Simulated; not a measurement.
**MgB$_{2}$: a fit and a missing row**

MgB$_{2}$, P6/mmm, a = 3.073 Å, c = 3.532 Å. The structure is a COD entry; whether it is the stable form wasn't checked. The program: PBE, PAW, 420 eV, Γ-centred 15×15×12 mesh on 3 atoms, Gaussian smearing 0.10 eV; no spin polarisation. Shape and atoms are relaxed at each volume; pressure is positive in compression.

```
V (Å³/atom) P (GPa)
      8.472    22.97
      8.761    15.97
      9.050     9.89
      9.339     4.61
      9.628     0.00
      9.917    -4.02
     10.205        ?
     10.591   -11.49
```

Problem. Take V0 = 9.628 Å³/atom, fit the third-order Birch–Murnaghan form to the other rows, and predict the missing pressure.

Solution. With the Eulerian strain f = ½[(V0/V)^(2/3) − 1] and y = P/[3f(1 + 2f)^(5/2)], the form is the line y = B0 + 1.5 B0 (B0′ − 4) f. Rows (f, y): 0.04451, 139.0; 0.03247, 140.1; 0.02107, 141.1; 0.01026, 142.4; -0.00976, 144.2; -0.03079, 145.8. Means f = 0.01129, y = 142.10; Σ(Δf)² = 0.003863, ΣΔfΔy = -0.3553; the slope is their ratio. y = 143.1 − 91.99 f GPa, so B0 = 143.1 GPa and B0′ = 4 + 2 × (-91.99)/(3 × 143.1) = 3.57. At V = 10.205, f = -0.01903, y = 144.85 and P = -7.50 GPa. The run gave -7.50 GPa, the same to the digits shown.

Wall times with 3 atoms in the input, where recorded: PBE fixed-volume relaxation (7 runs), 15 to 20 s each; PBE cell relaxation, 23 s. They ran on one thread of Arm Neoverse V1. This isn't a like-for-like benchmark. The hosts were shared, so the times are rough. The program was a development build.
